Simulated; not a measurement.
# Ta2CoO6 (P4_2/mnm): energies of magnetic orders, part 2 of 2

Which of a few magnetic orders of Ta2CoO6 (P4_2/mnm) is lowest at one geometry?

DFT PBE, scalar-relativistic, plane waves, PAW. Earlier steps stand in the parts before.

## Step 3: No spin polarisation

Contents of input.yaml:

```yaml
crystal:
  lattice:
    - [4.8027320916, 0.0, 0.0]
    - [0.0, 4.8027320916, 0.0]
    - [0.0, 0.0, 9.1224930784]
  atoms:
    - { symbol: Ta, position: [0.0, 0.0, 0.3298545883] }
    - { symbol: Ta, position: [0.5, 0.5, 0.8298545883] }
    - { symbol: Ta, position: [0.5, 0.5, 0.1701454117] }
    - { symbol: Ta, position: [0.0, 0.0, 0.6701454117] }
    - { symbol: Co, position: [0.0, 0.0, 0.0] }
    - { symbol: Co, position: [0.5, 0.5, 0.5] }
    - { symbol: O, position: [0.3106548528, 0.3106548528, 0.0] }
    - { symbol: O, position: [0.1893451472, 0.8106548528, 0.5] }
    - { symbol: O, position: [0.6893451472, 0.6893451472, 0.0] }
    - { symbol: O, position: [0.8106548528, 0.1893451472, 0.5] }
    - { symbol: O, position: [0.2947803494, 0.2947803494, 0.3245679052] }
    - { symbol: O, position: [0.2052196506, 0.7947803494, 0.8245679052] }
    - { symbol: O, position: [0.7052196506, 0.7052196506, 0.3245679052] }
    - { symbol: O, position: [0.7947803494, 0.2052196506, 0.8245679052] }
    - { symbol: O, position: [0.7947803494, 0.2052196506, 0.1754320948] }
    - { symbol: O, position: [0.7052196506, 0.7052196506, 0.6754320948] }
    - { symbol: O, position: [0.2052196506, 0.7947803494, 0.1754320948] }
    - { symbol: O, position: [0.2947803494, 0.2947803494, 0.6754320948] }
basis:
  ecutwfc: 420
  ecutrho_ratio: 4
kpoints:
  mp_grid: { grid: [6, 6, 4] }
hamiltonian:
  xc: pbe
scf:
  occupations: { method: gaussian, width: 0.05 }
output:
  forces: true
  stress: true
  eigenvalues: true
```

Started as:

```bash
$ dft run input.yaml --threads 4 --pin off --max-ram 10240MiB --backend cpu --events-out ev --progress --plain --runs-dir out
```

Output, cut to the lines that bear on the results:

```text
Warning: RAYON_NUM_THREADS=4 ignored (pool sized by the plan → 4); use --threads N
[...]
Pseudopotentials: kind: paw
Pseudopotential: Ta, paw, valence charge 13, recommended cutoff 420 eV (normal), Ta.paw
Pseudopotential: Co, paw, valence charge 17, recommended cutoff 420 eV (normal), Co.paw
Pseudopotential: O, paw, valence charge 6, recommended cutoff 420 eV (normal), O.paw
Functional definition: PBE
[...]
Crystal: 18 atoms, lattice volume = 210.422 Å³
Basis set: ecut = 420 eV, 4091 PW (Γ), exchange–correlation on 72×72×128 points (8 copies of the dense FFT grid, shifted against one another)
Bands: 97, of which v1, the nominal top of the filled ones, is band 79 counted from 1 (78 counted from 0)
Symmetry: 16 space group operations
Space group: P42/mnm (ITA 136), of the structure as read, at distance tolerance 5.9e-5 Å
k-points: 30 of 144
[...]
SCF converged after 12 iterations
Free energy (F): -56801.567786 eV
[...]
E sigma→0 (E₀):  -56801.551773 eV
Entropy (-TS):   -0.032025 eV (-1.779 meV/atom)
Fermi energy:    11.196418 eV
[...]
--- Forces (eV/Å), atoms counted from 1 ---
  atom   1  Ta     0.00000000     0.00000000     0.33191311
  atom   2  Ta     0.00000000     0.00000000     0.33191311
  atom   3  Ta     0.00000000     0.00000000    -0.33191311
  atom   4  Ta     0.00000000     0.00000000    -0.33191311
  atom   5  Co     0.00000000    -0.00000000     0.00000000
  atom   6  Co     0.00000000     0.00000000     0.00000000
  atom   7  O     -0.28439160    -0.28439160     0.00000000
  atom   8  O      0.28439160    -0.28439160     0.00000000
[...]
--- Stress (GPa, compression-positive) ---
       -2.656483       0.000000       0.000000
        0.000000      -2.656483       0.000000
        0.000000       0.000000      -6.015833
  P = ⅓ Tr σ = -3.7763 GPa (-37.763 kbar)
--- Band table (eV; the first three rows and the last of 30) ---
[...]
```

It took 9.4 s on 4 threads of Intel Xeon 6975P-C (Granite Rapids), shared host; peak memory 1.1 GiB.

This gives: volume 11.690 Å³/atom, pressure -3.78 GPa, metallic.

## Step 4: The orders side by side

```
                                  order  above the lowest (meV/atom)  largest moment (μB)  pressure (GPa)  gap on the mesh (eV)  order kept
                          ferromagnetic                          0.0                 2.50             0.0                  0.52         yes
antiferromagnetic, in the cell as typed                          0.4                 2.49             0.0                  0.57         yes
                   no spin polarisation                        103.8                 0.00            -3.8                  0.00         yes
```

The first row is the run of the earlier session that started with parallel moments (-3155.7456 eV/atom).

## Step 5: Outcome

This closing draws on all 2 parts.

```
            quantity                                                  value
        orders tried                                                      3
              lowest                                          ferromagnetic
largest moment there                                                2.50 μB
       next above it  antiferromagnetic, in the cell as typed, 0.4 meV/atom
```

In words: Of the orders that kept their pattern, the lowest is: ferromagnetic. The next lies 0.4 meV/atom higher, too close to settle here. Under stress at this geometry, and so lower once relaxed: no spin polarisation (-3.8 GPa). Only these orders were tried, at zero temperature; the one found in experiment may not be among them. Spin–orbit coupling is left out, though the cell holds Ta; in elements this heavy it can shift levels and gaps by tenths of an eV.
